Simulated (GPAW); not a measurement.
AlGaN2, 4 atoms in the cell. It takes space group P3m1 (No. 156, trigonal). The conventional cell has a = 3.145 Å, b = 3.145 Å, c = 5.097 Å, α = 90.00°, β = 90.00°, γ = 120.00°. Around Ga (site symmetry 3m) lie 4 N at 1.93 to 1.96 Å. Al (site symmetry 3m) has 4 N at 1.89 to 1.90 Å as nearest neighbours. N (site symmetry 3m) is surrounded by 1 Al at 1.89 Å and 3 Ga at 1.93 Å. N (site symmetry 3m) is surrounded by 3 Al at 1.90 Å and 1 Ga at 1.96 Å. The cell comes from a database or a generator and needn't be the stable form of this composition.

```yaml
Program: GPAW 26.7.0
Task: band structure
Functional: r2SCAN
Potentials_or_basis: GPAW PAW data sets (gpaw-data 1.2.1)
Cutoff: 800 eV
Basis: pw
k_mesh: 8 × 8 × 4
Occupations: fermi-dirac, width 0.05 eV
Spin: no spin polarisation
Maxiter: 150
Band_path: GMKGALHA,LM,KH
Band_points: 60
```

Potentials or basis: GPAW PAW data sets (gpaw-data 1.2.1), pw.

Run with:

```console
$ OMP_NUM_THREADS=1 python run.py
```

Hardware: 1 thread of Arm Neoverse V2, with other jobs on the host.

**Question.** Estimate the wall time of this run.

**Answer.** It took 2.5 min on 1 thread of Arm Neoverse V2, on a shared host, peak memory 0.4 GiB. Counts: scf iterations 15, plane waves 2273, bands 18, k points 35.
